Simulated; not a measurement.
# Compressing SrCa: a fit and a missing row

SrCa, P-6m2, a = 4.091 Å, c = 6.709 Å. The structure is a Materials Project entry; whether it is the stable form wasn't checked. The program: PBE, PAW, 420 eV, Γ-centred 12×12×6 mesh on 2 atoms, Gaussian smearing 0.10 eV; no spin polarisation. Shape and atoms are relaxed at each volume; pressure is positive in compression.

```tsv
V (Å³/atom)	P (GPa)
42.790	?
44.248	1.51
45.707	0.95
47.166	0.45
48.625	0.01
50.083	-0.39
51.542	-0.74
53.487	-1.14
```

Q: Take V0 = 48.625 Å³/atom, count pressures from its P0 = 0.01 GPa, fit the third-order Birch–Murnaghan form to the other rows, and predict the missing pressure.

A: With the Eulerian strain f = ½[(V0/V)^(2/3) − 1] and y = (P − P0)/[3f(1 + 2f)^(5/2)], the form is the line y = B0 + 1.5 B0 (B0′ − 4) f. Rows (f, y): 0.03245, 13.17; 0.02106, 13.42; 0.01026, 13.59; -0.00975, 14.37; -0.01905, 14.46; -0.03078, 14.60. Means f = 0.0006983, y = 13.935; Σ(Δf)² = 0.003004, ΣΔfΔy = -0.07392; the slope is their ratio. y = 13.95 − 24.61 f GPa, so B0 = 13.9 GPa and B0′ = 4 + 2 × (-24.61)/(3 × 13.95) = 2.82. At V = 42.790, f = 0.04448, y = 12.855 and P = 2.13 GPa. The run gave 2.14 GPa, so the fit is 0.01 GPa too low, a small miss on the scale of the series.

Wall-clock times with 2 atoms in the input, where recorded: PBE cell relaxation, 10 s on 2 threads of Intel Xeon 6975P-C (Granite Rapids); PBE fixed-volume relaxation (7 runs), 12 to 17 s each on one thread (processor not recorded). The times give a sense of scale, and aren't a controlled comparison. Some hosts were shared, so the times are rough. The program was a development build.
